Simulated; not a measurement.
Runs of the program on InRh. The structure is cubic, space group Pm-3m (No. 221). Conventional cell: a = 3.196 Å, b = 3.196 Å, c = 3.196 Å, α = 90.00°, β = 90.00°, γ = 90.00°. In (site symmetry m-3m) is surrounded by 8 Rh at 2.77 Å. Around Rh (site symmetry m-3m) lie 8 In at 2.77 Å.

```csv
level,cell,target pressure (GPa),gap on the mesh (eV),pressure (GPa),relaxed volume (Å³/atom)
RPBE,relaxed,-,none,0.0,(a)
PBE,relaxed,0,none,0.0,16.96
PBE,relaxed to 2 GPa,2,none,2.0,-
PBE,relaxed,-,none,0.0,16.96
LDA,relaxed,-,none,0.0,15.78
PBE,relaxed to 5 GPa,5,none,5.0,-
BLYP,relaxed,-,none,0.0,17.94
PBE,relaxed to 10 GPa,10,none,10.0,-
```

Alike in all rows: task relaxation of cell and atoms; potentials or basis built-in PAW; no spin polarisation; k mesh 8 × 8 × 8; cutoff (eV) 420; smearing fermi-dirac 0.05 eV.

**Question.** Fill in the values left out.

**Answer.** (a) 17.38.

Caveats: the plane-wave basis is chosen anew once the cell has moved, so the energies of steps on either side of that aren't comparable; the PAW data sets come from PBE, with cores solved anew for the run's functional, which leaves a small shift of forces and pressure (some runs).

A k mesh can miss the band edges, and the runs leave out spin-orbit coupling on In, Rh.

A gap of «none» marks a metal or a gap under the smearing width.

Wall time of the runs with 2 atoms in the input: PBE cell relaxation (5 runs), 3 to 5.9 s each; BLYP cell relaxation, 5.3 s; RPBE cell relaxation, 5.6 s; LDA cell relaxation, 6.5 s. They ran on 2 threads of Arm Neoverse V2 or Intel Xeon Platinum 8259CL (Skylake/Cascade Lake). Each time covers all that its run computed. The hosts were shared, and the program was a development build.
